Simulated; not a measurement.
Input, command and steps of a relaxation.

```yaml
crystal:
  lattice:
    - [4.4864281653, 0.0, 0.0]
    - [-2.2432140826, 3.8853607634, 0.0]
    - [0.0, 0.0, 5.7031103499]
  atoms:
    - { symbol: Sn, position: [0.3333333333, 0.6666666667, 0.25] }
    - { symbol: Sn, position: [0.6666666667, 0.3333333333, 0.75] }
    - { symbol: Au, position: [0.0, 0.0, 0.0] }
    - { symbol: Au, position: [0.0, 0.0, 0.5] }
basis:
  ecutwfc: 420
kpoints:
  mp_grid: { grid: [12, 12, 8] }
hamiltonian:
  xc: pbesol
scf:
  occupations: { method: gaussian, width: 0.1 }
output:
  forces: true
  stress: true
  eigenvalues: true
relax:
  adjacent_minimum: "off"
  f_tol: 0.01
  max_steps: 30
  cell: { stress_tol: 0.1, fix: [volume] }
```

```bash
dft run input.yaml --threads 1 --pin off --max-ram 2560MiB --backend cpu --events-out ev --progress --plain --runs-dir out
```

All numbers below come from DFT PBEsol, scalar-relativistic, plane waves, PAW.

The volume is held at 1.1 times that of the relaxed cell.

Of 3 frames 3 are shown, positions in Å and forces in eV/Å; the SCF threshold varies from step to step. Steps run on the plane waves of an earlier cell, with a Pulay correction in the pressure. The basis is chosen afresh for the last frame, the zero of the energies, and at times for earlier ones too; energy and pressure step there, also at an unchanged geometry.

```xyz
4
Lattice="4.4864 0.0000 0.0000 -2.2432 3.8854 0.0000 0.0000 0.0000 5.7031" Properties=species:S:1:pos:R:3:forces:R:3 pbc="T T T" step=1 free_energy_over_end_meV_per_atom=0.09 pressure_GPa=-6.66
Sn    0.0000    2.5902    1.4258    0.0000    0.0000    0.0000
Sn    2.2432    1.2951    4.2773    0.0000    0.0000    0.0000
Au    0.0000    0.0000    0.0000    0.0000    0.0000    0.0000
Au    0.0000    0.0000    2.8516    0.0000    0.0000    0.0000
4
Lattice="4.4940 0.0000 0.0000 -2.2470 3.8919 0.0000 0.0000 0.0000 5.6840" Properties=species:S:1:pos:R:3:forces:R:3 pbc="T T T" step=2 free_energy_over_end_meV_per_atom=0.00 pressure_GPa=-6.63
Sn    0.0000    2.5946    1.4210    0.0000    0.0000    0.0000
Sn    2.2470    1.2973    4.2630    0.0000    0.0000    0.0000
Au    0.0000    0.0000    0.0000    0.0000    0.0000    0.0000
Au    0.0000    0.0000    2.8420    0.0000    0.0000    0.0000
4
Lattice="4.4940 0.0000 0.0000 -2.2470 3.8919 0.0000 0.0000 0.0000 5.6840" Properties=species:S:1:pos:R:3:forces:R:3 pbc="T T T" step=3 free_energy_over_end_meV_per_atom=0.00 pressure_GPa=-6.63
Sn    0.0000    2.5946    1.4210    0.0000    0.0000    0.0000
Sn    2.2470    1.2973    4.2630    0.0000    0.0000    0.0000
Au    0.0000    0.0000    0.0000    0.0000    0.0000    0.0000
Au    0.0000    0.0000    2.8420    0.0000    0.0000    0.0000
```

The run took 73 s on 1 thread of Intel(R) Xeon(R) Platinum 8259CL CPU @ 2.50GHz (Skylake/Cascade Lake), on a shared host, peak memory 0.62 GiB.

Spin–orbit coupling is left out, which can shift energies with elements as heavy as these.